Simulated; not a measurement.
**AlAs: Se on an As site**

The calculation used DFT PBE, scalar-relativistic, plane waves, PAW. (420 eV cutoff, 2×2×2 k-mesh, shifted by half a step, Gaussian smearing of 0.01 eV, collinear spin in charge 0 alone)

Host crystal, relaxed:

```cif
data_structure
_symmetry_space_group_name_H-M 'P 1'
_symmetry_Int_Tables_number 1
_cell_length_a 4.0417
_cell_length_b 4.0417
_cell_length_c 6.6412
_cell_angle_alpha 90.000
_cell_angle_beta 90.000
_cell_angle_gamma 120.000
_cell_volume 93.95
loop_
_atom_site_label
_atom_site_type_symbol
_atom_site_fract_x
_atom_site_fract_y
_atom_site_fract_z
_atom_site_occupancy
Al1 Al 0.33333 0.66667 0.00070 1
Al2 Al 0.66667 0.33333 0.50070 1
As1 As 0.33333 0.66667 0.37530 1
As2 As 0.66667 0.33333 0.87530 1
```

Supercell of 36 atoms, rows in host cell vectors: -1 -2 -1; -1 1 -1; 2 1 -1. Atoms relax at the host's cell from a start displaced at random by 0.05 Å near the defect, so other minima may exist. The cell is small, so energies carry finite-size errors of tenths of an eV. The host's Kohn–Sham gap is 1.70 eV. Atoms are taken from and returned to the elements' standard states. Charged cells are corrected for image charges with the computed static dielectric tensor (mean 11.5) and aligned with the host's potential at far atoms (alignment terms reach 0.13 eV; the program doubts the alignment in some charges, where it is up to 0.13 eV). No band-filling term is added, and the Fermi level counts from the host's valence band top.

Defect: Se on an As site at (0.333, 0.667, 0.375) of the host cell.

Problem. What is the formation energy of the neutral defect?

Solution. 0.67 eV.

Problem. Does the neutral defect carry a moment, and how do its surroundings relax?

Solution. It changes the cell's moment by 0.50 μB (a fraction, from partly filled bands). The nearest neighbours before are 3 Al at 2.48 Å, 1 Al at 2.49 Å; after relaxation the atoms near the site are 3 Al at 2.56 Å, 1 Al at 2.57 Å; the largest move is 0.09 Å.

Problem. Charges +1, 0, -1 were computed. Which is stable where in the gap?

Solution. Among the charges computed the stable one is +1 at the valence band top, changing to 0 at 1.61 eV. In charge -1 the extra carrier would gain by moving to a band edge of the host, so it isn't bound in the gap. In charge 0 the cell has partly filled bands: a level of the defect may be part filled, the carrier may sit in the host's bands, or levels may cross between the k points, so transitions that involve it are doubtful. Levels between neighbouring charges: (+1/0) 1.61 eV, (0/-1) 1.91 eV.

Timing: 7 of the runs behind this took 1.9 to 86 s of wall time each (median 16 s), on 1 to 4 threads of AMD EPYC 9R45 (Zen 5) or Intel Xeon 6975P-C (Granite Rapids), where recorded. For example: PBE single point, 5.8 s on 4 threads; PBE relaxation (3 runs), 25 to 86 s each on 4 threads. Launch command of the longest: `dft run input.yaml --threads 4 --pin off --max-ram 10240MiB --backend cpu --events-out ev --progress --plain --runs-dir out`. The times give a sense of scale, and aren't a controlled comparison. Some machines were shared with other jobs. The program was a development build.
